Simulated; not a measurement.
Two states of GdB6

```
Gd B
1.0
     4.14739    0.00000    0.00000
     0.00000    4.14739    0.00000
     0.00000    0.00000    4.14739
Gd B
1 6
Direct
  0.00000 0.00000 0.00000
  0.20700 0.50000 0.50000
  0.50000 0.20700 0.50000
  0.79300 0.50000 0.50000
  0.50000 0.79300 0.50000
  0.50000 0.50000 0.20700
  0.50000 0.50000 0.79300
```

Method: PBE, with U_eff = 5.19 eV on Gd f (all-electron-ortho-atomic projectors); PAW, plane waves to 420 eV, 6×6×6 Γ-centred mesh, fermi-dirac occupations (width 0.1 eV), atoms fixed.

State A: no moments (no spin polarisation). State B: Gd1 up (collinear spin).

Compare the two self-consistent states.

State B is lower by 1084.9 meV an atom at zero smearing; in free energy at this smearing B lies -1084.3 meV an atom from A.

```tsv
state	free energy (meV/atom)	largest moment in a small sphere (μB)	net moment (μB/cell)	gap on mesh (eV)	pressure (GPa)	largest force (eV/Å)
A	1084.3	0.00	0.00	0.07 (under the smearing)	3.7	1.45
B	0.0	7.04	7.09	metal	-2.1	1.97
```

Origin: a database entry at a rescaled volume. Caveats: atoms or cell far from equilibrium; open f shell without moments.

Two timed runs behind this (inputs of 7 atoms) took 2 min of wall time each, on one thread (processor not recorded). The program was a development build.
